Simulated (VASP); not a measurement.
Write the native input for VASP 6.6.1 that does the following.

| Quantity | Value |
| --- | --- |
| Task | relaxation of cell and atoms |
| Functional | revPBE |
| Dispersion | D3(BJ) |
| Potentials or basis | VASP PAW PBE potentials, release 64 (Al, O) |
| Cutoff | 600 eV |
| k mesh | 5 × 5 × 5 |
| Occupations | fermi-dirac, width 0.05 eV |
| Spin | no spin polarisation |
| Further INCAR settings | ALGO = Normal; EDIFF = 1e-07; IBRION = 2; EDIFFG = -0.01; NSW = 40; ISIF = 3 |

The structure of Al2O3 lies in POSCAR:

```
Al2O3
1.0
    2.3988000139      1.3849478338      4.4627087000
   -2.3988000139      1.3849478338      4.4627087000
    0.0000000000     -2.7698956675      4.4627087000
Al O
4 6
Direct
    0.6931981500      0.6931981500      0.6931981500
    0.3068018500      0.3068018500      0.3068018500
    0.5000000000      0.5000000000      0.5000000000
    0.0000000000      0.0000000000      0.0000000000
    0.1079725200      0.3960377100      0.7203614700
    0.2796385300      0.8920274800      0.6039622900
    0.6039622900      0.2796385300      0.8920274800
    0.3960377100      0.7203614700      0.1079725200
    0.7203614700      0.1079725200      0.3960377100
    0.8920274800      0.6039622900      0.2796385300
```

Measurements of this composition are mostly on another form, of space group No. 167.

The input as run:

INCAR

```
  PREC = Accurate
  ENCUT = 600
  EDIFF = 1E-7
  ISMEAR = -1
  SIGMA = 0.05
  LREAL = F
  LASPH = T
  NELM = 100
  ALGO = Normal
  ISIF = 3
  LWAVE = F
  LCHARG = F
  GGA = RE
  IVDW = 12
  IBRION = 2
  NSW = 40
  EDIFFG = -0.01
```

KPOINTS

```
Automatic mesh
0
Gamma
  5 5 5
```

Potentials or basis: VASP PAW PBE potentials, release 64 (Al, O).

The run is started by

```bash
$ cat potpaw_PBE.64/Al/POTCAR potpaw_PBE.64/O/POTCAR > POTCAR
$ mpirun -np 1 vasp_std > vasp.out
```

Results of the run:

```yaml
Relaxed_volume: 8.95 Å³/atom
Relaxed_cell: a = 5.254 Å, b = 5.254 Å, c = 5.254 Å, α = 54.53°, β = 54.53°, γ = 54.53°
Space_group_after_relaxing_to_0.05_Å: R-3 (No. 148)
Energy_gained_by_relaxing: 2.1 meV/atom
Ionic_steps: 9
Pressure_after_relaxing: 0.1 GPa
Largest_force_after_relaxing: 0.006 eV/Å
Band_gap_on_the_k_mesh: 6.04 eV, direct
Dispersion_energy_per_atom: -0.440 eV
```

Caveat: the PAW data sets were made with another functional, which shifts forces and pressure a little.

Run time: 4.9 min on 1 thread of AMD EPYC 9R45 96-Core Processor (Zen 5), on a shared host, peak memory 0.28 GiB.
